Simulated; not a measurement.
# TiO2 (R-3m): further runs, part 2 of 2

The steps go on from the part before.

## Step 6: Band structure, PBE0

Contents of input.yaml:

```yaml
crystal:
  lattice:
    - [1.4973312015, 0.8644845722, 6.9815443949]
    - [-1.4973312015, 0.8644845722, 6.9815443949]
    - [0.0, -1.7289691445, 6.9815443949]
  atoms:
    - { symbol: Ti, position: [0.0, 0.0, 0.0] }
    - { symbol: O, position: [0.379533, 0.379533, 0.379533] }
    - { symbol: O, position: [0.620467, 0.620467, 0.620467] }
hamiltonian:
  xc: pbe0
  pseudopotentials: { kind: paw }
kpoints:
  mp_grid: { grid: [6, 6, 6] }
  band_path:
    path:
      - [[0.0, 0.0, 0.0], [0.5, 0.0, 0.0], [0.5, 0.1768882983, -0.1768882983]]
      - [[0.8231117017, 0.5, 0.1768882983], [0.5, 0.5, 0.5], [0.0, 0.0, 0.0], [0.3384441492, 0.0, -0.3384441492]]
      - [[0.6615558508, 0.3384441492, 0.0], [0.5, 0.5, 0.0], [0.6615558508, 0.6615558508, 0.1768882983], [0.5, 0.5, 0.5]]
      - [[0.5, 0.0, 0.0], [0.8231117017, 0.3384441492, 0.3384441492]]
    npoints: 4
scf:
  occupations: { method: fermi_dirac, width: 0.05 }
  n_extra_bands: 7
output:
  forces: true
  stress: true
  eigenvalues: true
  fatbands: false
  write_density: true
  write_potential: true
  elf: true
  volumetric_format: npy
```

Potentials or basis: built-in PAW.

Command:

```console
$ dft run input.yaml --threads 2 --pin off --max-ram 5632MiB --backend cpu --events-out ev --progress --plain --runs-dir out
```

The program printed:

```text
Warning: output.stress: scf.convergence.dr2_threshold = 1e-7 eV (the SCF's general default) is looser than the 3e-10 eV advised for a printed stress (1e-10 eV for each atom of the cell: 3). What an SCF threshold leaves in a stress goes as its square root, and in the free energy as the threshold itself, and one threshold admits the most on a small cell: of the crystals measured, under no hybrid functional and no lock of the moments, on runs that ended without the residual-converged pass, on stresses that held no estimate of that error, the worst erred by over 100 MPa in a component at 1e-7 eV an atom and by under 5 at 1e-10. Set scf.convergence.dr2_threshold to 3e-10 eV or tighter. The threshold is an SCF's pass mark: one that does not reach it within its budget of iterations ends unconverged, or closes short of it on a stop that the run arms, and scf.convergence.dr2_threshold's page says what that costs each kind of run
Warning: output.stress: scf.exx.energy_threshold = 1e-6 eV is looser than the 3e-8 eV advised for a stress under a hybrid functional (1e-8 eV for each atom of the cell: 3). Every SCF of the exchange loop can meet its threshold on dr2 while the loop round them stops early: no threshold on dr2 bounds what that leaves in the stress. Set scf.exx.energy_threshold to 3e-8 eV or tighter. The threshold is the loop's pass mark: a loop that does not reach it within its budget of cycles ends unconverged, and scf.exx.energy_threshold's page has the law
Warning: RAYON_NUM_THREADS=2 ignored (pool sized by the plan → 2); use --threads N
basis.fft_grid_basis auto: the FFT boxes are laid along the combinations [[1, -1, 0], [0, 1, 0], [0, -1, 1]] of the cell's own vectors, 2.995, 7.192 and 2.995 Å long. The dense box has 24×50×24 points. Along the cell's own vectors, as sized, it would have 50×50×50, 4.34 times as many. Of the 12 symmetry operations that the crystal satisfies within crystal.symmetry.tolerance (time reversal apart; of a slab, those that keep its plane) the dense box along the cell's own vectors carries 12, and the one as laid loses 8 of those. basis.fft_grid_basis: typed keeps the cell's own vectors: state it where this run's energies or levels are differenced outside the engine with another run's, or held beside a run that keeps those vectors. Those combinations have planes normal to reciprocal vector 3, as the cell's own vectors have. Each planar average written beside output.write_density, output.write_potential has a row for each plane of the box: 24. The volumetric files lie along those combinations, not along the cell's own vectors: a cube or XSF file states them, and fields.json those of NumPy files.
scf.n_extra_bands = 7 over 12 filled bands (N_el = 24.0): the run solves 19 bands
Engine: dft, aarch64-unknown-linux-gnu
Pseudopotentials: kind: paw
Pseudopotential: Ti, paw, valence charge 12, recommended cutoff 420 eV (normal), Ti.paw
Pseudopotential: O, paw, valence charge 6, recommended cutoff 420 eV (normal), O.paw
Functional definition: PBE0
  parameter a = 0.25
  parameter kappa = 0.804
  parameter beta = 0.06672455060314922
  exchange = (1 - a)*pbe_x(kappa = kappa, mu = beta*pi^2/3) + a*exact_x
  correlation = pbe_c(beta = beta)
Crystal: 3 atoms, lattice volume = 54.222 Å³
Basis set: ecut = 420 eV, 1031 PW (Γ), FFT grids on a1−a2, a2, −a2+a3, exchange–correlation on 48×100×48 points (8 copies of the dense FFT grid, shifted against one another)
Bands: 19, of which v1, the nominal top of the filled ones, is band 12 counted from 1 (11 counted from 0)
Symmetry: 12 space group operations
Space group: R-3m (ITA 166), of the structure as read, at distance tolerance 3.8e-5 Å
k-points: 32 of 216
Non-local potential: Ti, projectors of the file, l = 0: 3, l = 1: 2, l = 2: 3, l = 3: 1
Non-local potential: O, projectors of the file, l = 0: 2, l = 1: 2, l = 2: 1
PAW form: soft (Blöchl's): semilocal exchange-correlation on the pseudo side does not see the compensation charge
PAW frozen core: Ti, regenerated for the run's functional, and the local potential with it (the file was generated under x = pbe(κ = 0.804, μ = 0.2195149727645171), c = pbe(β = 0.06672455060314922))
PAW frozen core: O, regenerated for the run's functional, and the local potential with it (the file was generated under x = pbe(κ = 0.804, μ = 0.2195149727645171), c = pbe(β = 0.06672455060314922))
PAW one-centre angular grid: Ti, 590 points (default); XC on 64 Gauss nodes
PAW one-centre angular grid: O, 110 points (default); XC on 64 Gauss nodes
[... 43 lines left out ...]
SCF 4 converged in 3 iterations: F = -3637.891577 eV  dr2 = 3.66e-10
  Residual-converged pass: ⟨swp⟩=4.0  Hψ=1442  notcnv=0  max |occ|·‖R‖ = 5.6e-7 eV (tolerance 5.7e-7 eV)  dr2=3.27e-10  dr2_onsite=1.02e-10  max |Δocc| = 0.0e0
hybrid outer 3: dexx = +1.527e-9 eV, tail = 9.47e-10 eV, Δε = 1.40e-4 eV (about 2.95e-5 eV left of the loop's levels), ΔF = 1.64e-4 eV/Å (tail 1.51e-4)
NSCF: frozen V_eff on 40 k-points
WARN: The output density's exchange-correlation potential varies sharply where the density is thin. Do not read a vacuum level from v_tot or v_xc, or from such a field of the output density. On a cell that repeats whose density bears no net charge and no dipole along the vacuum's axis use v_es (v_loc + v_h of the components); under efield.dipole_correction with no amplitude use v_es + v_field, which holds any external_charges[].barrier, or the levels of the report's work_function block, which leave it out; under a non-zero efield.amplitude the vacuum is tilted and has no level; on a cell that repeats and bears such a dipole with no correction it is tilted too, and efield.dipole_correction with no amplitude gives each side of its ramp a level where efield: is served; in a cell that repeats whose density bears a net charge (total_charge, or a fill off its count) it is curved and has none; of a slab under crystal.periodic whose density bears no net charge use v_es, which has a level on each side, short of where the two are joined; of another it falls or rises all the way out and has none; of a slab beside external_charges read slab_vacuum_level instead, which it has where they leave it neutral. The grid or the basis barely resolves most such structure, and the values can differ between equally converged runs; as a rule a tighter scf.convergence.dr2_threshold does not remove it. Where the density itself ripples (under the LDA too) a higher basis.ecutwfc lessens it. The files hold the spikes' plane waves up to the density's cutoff. Files: v_tot_of_output_density and the like, and their columns of v_z.tsv (output.write_potential); v_xc_of_output_density and the like, and their columns of v_comp_z.tsv (output.write_potential_components). Measured: with its Gaussian average of σ = 0.25 Å subtracted twice, the exchange-correlation potential is over 0.1 eV at 2075 of the grid points where the equally averaged density (valence and model cores) is under 1e-3 e/Å³, and 1.46 eV at the most among them, at an averaged density of 9.8e-4 e/Å³. The input density's (outcome.potential() and, of a run that writes arrays, v_tot and v_xc) is over 0.1 eV, so measured, at 2075 points of its own thin density, 1.46 eV at the most. See output.write_potential in the manual, Limitations
hybrid SCF converged: 3 outer / 16 inner (+4 warm-up), last move |dexx| = 1.53e-9 eV, tail = 9.47e-10 eV
Stability not checked: this state was not tested for a lower state beside it, because the functional holds exact exchange (a hybrid, or Hartree-Fock), whose exchange loop this test does not read (fock_operator; see scf.lower_state_search)
Free energy (F): -3637.891577 eV
Frozen-core exchange: fock
Harris-Foulkes:  -3637.891577 eV  (|F-HF|=2.58e-10)
Internal energy: -3637.891577 eV  (E = F + TS)
E sigma→0 (E₀):  -3637.891577 eV
Fermi energy:    2.447174 eV
--- Per-component energies (eV) ---
  E_band       = -435.508934
  E_kinetic    = 622.863635
  E_local      = -4066.913779  (includes V_loc(G=0)·N_el)
  E_nonlocal   = 92.900531
  E_hartree    = 1762.003671
  E_xc         = -190.446681
  E_vxc        = -241.016224  (∫ρ·V_xc dr)
  E_exx        = -88.206289  (= α·E_x^exact, valence–valence)
  E_paw        = -1326.864809  (= ΣΔE_a)
  E_vpaw       = -190.942949  (= ΣTr[D̂ρ^β])
  E_aug_tail   = 0.005094  (compensation charges beyond the density's cutoff)
  E_ewald      = -443.014804
  E_core_change = -0.218148  (= ΣΔE_core)
  E_smearing   = -0.000000  (= −TS)
  E_closure    = 0.000003  (closes the sum)
  Σ components = -3637.891577   (vs F -3637.891577, Δ=0.00e0)
--- Forces (eV/Å), atoms counted from 1 ---
  atom   1  Ti     0.00000000     0.00000000     0.00000000
  atom   2  O      0.00000000     0.00000000    -0.72633801
  atom   3  O      0.00000000    -0.00000000     0.72633801
  max |Σ_I F_I| component: 6.57e-32 eV/Å
--- Stress (GPa, compression-positive) ---
       -5.631110       0.000000       0.000000
        0.000000      -5.631110      -0.000000
        0.000000      -0.000000      -4.173469
  P = ⅓ Tr σ = -5.1452 GPa (-51.452 kbar)
--- Band table (eV; the first three rows and the last of 32) ---
  k-point 0: bands = ["-60.7727", "-35.3746", "-35.0884", "-35.0884", "-19.2310", "-17.3304", "-4.0891", "-4.0803", "-4.0803", "-0.7146", "-0.2746", "-0.2746", "4.9439", "4.9439", "6.8303", "9.1001", "9.2030", "9.2030", "12.6357"]
  k-point 1: bands = ["-60.7547", "-35.3421", "-35.2474", "-35.1191", "-18.8696", "-17.5111", "-4.2033", "-3.7960", "-3.6951", "-1.5159", "-0.7923", "-0.2475", "5.2057", "5.5204", "6.7020", "8.4542", "9.0286", "9.9003", "13.5385"]
  k-point 2: bands = ["-60.7185", "-35.5568", "-35.2721", "-35.1797", "-18.2729", "-17.7046", "-4.4085", "-3.3925", "-3.3028", "-2.2542", "-1.3945", "-0.3095", "5.3491", "6.0944", "6.3340", "8.2371", "8.9665", "11.7299", "14.9250"]
  k-point 31: bands = ["-60.7727", "-35.3746", "-35.0884", "-35.0884", "-19.2305", "-17.3312", "-4.0803", "-4.0803", "-4.0665", "-0.7727", "-0.2744", "-0.2744", "4.9440", "4.9440", "6.8456", "9.2025", "9.2025", "9.8312", "11.0137"]
```

Run time: 6.9 min. Hardware: 2 threads of Arm Neoverse V1, shared host; peak memory 1.8 GiB.

What came out:

```yaml
Free_energy: -3637.8916 eV
Pressure: -5.1 GPa
Largest_force: 0.726 eV/Å
Band_gap_on_the_k_mesh: 5.04 eV, indirect (least direct gap 5.22 eV)
Band_gap_along_the_path: 5.04 eV, indirect (least direct gap 5.22 eV)
```

Forces on the atoms (eV/Å):
```
Ti   0.000  0.000  0.000
O    0.000  0.000 -0.726
O    0.000  0.000  0.726
```

Levels at the corners of the path, in eV from the valence-band top:
| point | band 9 | band 10 | band 11 | band 12 | band 13 | band 14 | band 15 | band 16 |
| --- | --- | --- | --- | --- | --- | --- | --- | --- |
| Γ | -3.98 | -0.61 | -0.17 | -0.17 | 5.04 | 5.04 | 6.93 | 9.20 |
| L | -2.86 | -1.83 | -1.36 | -0.70 | 5.28 | 6.22 | 6.29 | 8.73 |
| B1 | -3.10 | -1.59 | -1.57 | -1.20 | 5.33 | 6.44 | 6.46 | 8.65 |
| B | -3.10 | -1.59 | -1.57 | -1.20 | 5.33 | 6.44 | 6.46 | 8.65 |
| Z | -3.97 | -0.67 | -0.17 | -0.17 | 5.04 | 5.04 | 6.95 | 9.30 |
| Γ | -3.98 | -0.61 | -0.17 | -0.17 | 5.04 | 5.04 | 6.93 | 9.20 |
| X | -3.11 | -1.57 | -1.57 | -1.22 | 5.32 | 6.45 | 6.45 | 8.65 |
| Q | -3.11 | -1.57 | -1.57 | -1.22 | 5.32 | 6.45 | 6.45 | 8.65 |
| F | -2.86 | -1.84 | -1.36 | -0.69 | 5.29 | 6.22 | 6.29 | 8.71 |
| P1 | -2.87 | -1.83 | -1.36 | -0.69 | 5.29 | 6.22 | 6.29 | 8.71 |
| Z | -3.97 | -0.67 | -0.17 | -0.17 | 5.04 | 5.04 | 6.95 | 9.30 |
| L | -2.86 | -1.83 | -1.36 | -0.70 | 5.28 | 6.22 | 6.29 | 8.73 |
| P | -2.87 | -1.83 | -1.36 | -0.69 | 5.29 | 6.22 | 6.29 | 8.71 |

Caveat: the pressure holds a Pulay correction of +0.3 GPa for the finite cutoff; the PAW data sets come from PBE, with cores solved anew for the run's functional, which leaves a small shift of forces and pressure; the thresholds are loose for stress.

## Step 7: Band structure, r2SCAN0

Changes to input.yaml since step 6:

```diff
@@ -10,3 +10,3 @@
 hamiltonian:
-  xc: pbe0
+  xc: r2scan0
   pseudopotentials: { kind: paw }
@@ -29,5 +29 @@
   fatbands: false
-  write_density: true
-  write_potential: true
-  elf: true
-  volumetric_format: npy
```

Command:

```console
$ dft run input.yaml --threads 2 --pin off --max-ram 5632MiB --backend cpu --events-out ev --progress --plain --runs-dir out
```

It took 9.4 min on 2 threads of Arm Neoverse V1, shared host; peak memory 2.4 GiB.

The run converged. Its results:

```yaml
Free_energy: -3643.5989 eV
Pressure: -6.5 GPa
Largest_force: 0.926 eV/Å
Band_gap_on_the_k_mesh: 5.34 eV, indirect (least direct gap 5.53 eV)
Band_gap_along_the_path: 5.34 eV, indirect (least direct gap 5.53 eV)
```

Forces in eV/Å, atoms in the order of the input:
```
Ti   0.000  0.000  0.000
O    0.000  0.000 -0.926
O    0.000  0.000  0.926
```

Stress tensor (GPa, compression positive):
```
-7.14  0.00  0.00
 0.00 -7.14  0.00
 0.00  0.00 -5.32
```

Levels at the corners of the path, in eV from the valence-band top:
| point | band 8 | band 9 | band 10 | band 11 | band 12 | band 13 | band 14 | band 15 | band 16 | band 17 |
| --- | --- | --- | --- | --- | --- | --- | --- | --- | --- | --- |
| Γ | -4.03 | -4.01 | -0.62 | -0.19 | -0.19 | 5.34 | 5.34 | 7.23 | 9.60 | 9.60 |
| L | -3.11 | -2.89 | -1.84 | -1.39 | -0.71 | 5.57 | 6.53 | 6.59 | 9.01 | 9.50 |
| B1 | -3.83 | -3.13 | -1.61 | -1.59 | -1.21 | 5.62 | 6.74 | 6.76 | 8.93 | 8.93 |
| B | -3.83 | -3.13 | -1.61 | -1.59 | -1.21 | 5.62 | 6.74 | 6.76 | 8.93 | 8.93 |
| Z | -4.03 | -3.99 | -0.67 | -0.18 | -0.18 | 5.34 | 5.34 | 7.25 | 9.60 | 9.60 |
| Γ | -4.03 | -4.01 | -0.62 | -0.19 | -0.19 | 5.34 | 5.34 | 7.23 | 9.60 | 9.60 |
| X | -3.84 | -3.14 | -1.59 | -1.59 | -1.23 | 5.62 | 6.75 | 6.75 | 8.93 | 8.93 |
| Q | -3.84 | -3.14 | -1.59 | -1.59 | -1.23 | 5.62 | 6.75 | 6.75 | 8.93 | 8.93 |
| F | -3.11 | -2.89 | -1.84 | -1.39 | -0.70 | 5.57 | 6.53 | 6.59 | 8.99 | 9.50 |
| P1 | -3.11 | -2.90 | -1.84 | -1.39 | -0.70 | 5.57 | 6.53 | 6.59 | 8.99 | 9.49 |
| Z | -4.03 | -3.99 | -0.67 | -0.18 | -0.18 | 5.34 | 5.34 | 7.25 | 9.60 | 9.60 |
| L | -3.11 | -2.89 | -1.84 | -1.39 | -0.71 | 5.57 | 6.53 | 6.59 | 9.01 | 9.50 |
| P | -3.11 | -2.90 | -1.84 | -1.39 | -0.70 | 5.57 | 6.53 | 6.59 | 8.99 | 9.49 |

Caveat: the PAW data sets come from PBE, with cores solved anew for the run's functional, which leaves a small shift of forces and pressure; the thresholds are loose for stress.

## Step 8: Summary

| level | cutoff (eV) | points for each segment of the path | gap on the mesh (eV) | pressure (GPa) | largest force (eV/Å) |
| --- | --- | --- | --- | --- | --- |
| LDA | 420 | 14 | 2.63 | -7.6 | 0.83 |
| PBEsol | 420 | 14 | 2.68 | -4.3 | 0.44 |
| r2SCAN | 500 | 14 | 3.07 | -3.4 | 0.44 |
| HSE06 | 420 | 4 | 4.28 | -5.1 | 0.72 |
| PBE0 | 420 | 4 | 5.04 | -5.1 | 0.73 |
| r2SCAN0 | 500 | 4 | 5.34 | -6.5 | 0.93 |

Alike in all rows: task band structure; potentials or basis built-in PAW; no spin polarisation; cell as given; k mesh 6 × 6 × 6; smearing fermi-dirac 0.05 eV.

On the cell as given the gap runs from 2.60 eV (LDA) to 5.34 eV (r2SCAN0). The pressure there spans -7.6 GPa (LDA) to -3.4 GPa (r2SCAN); a positive pressure means that this level wants a larger cell, a negative one a smaller.

Caveats: the PAW data sets come from PBE, with cores solved anew for the run's functional, which leaves a small shift of forces and pressure; the thresholds are loose for stress (some runs).

Total energies depend on the potentials used, so only differences within one code and one set of settings carry meaning.
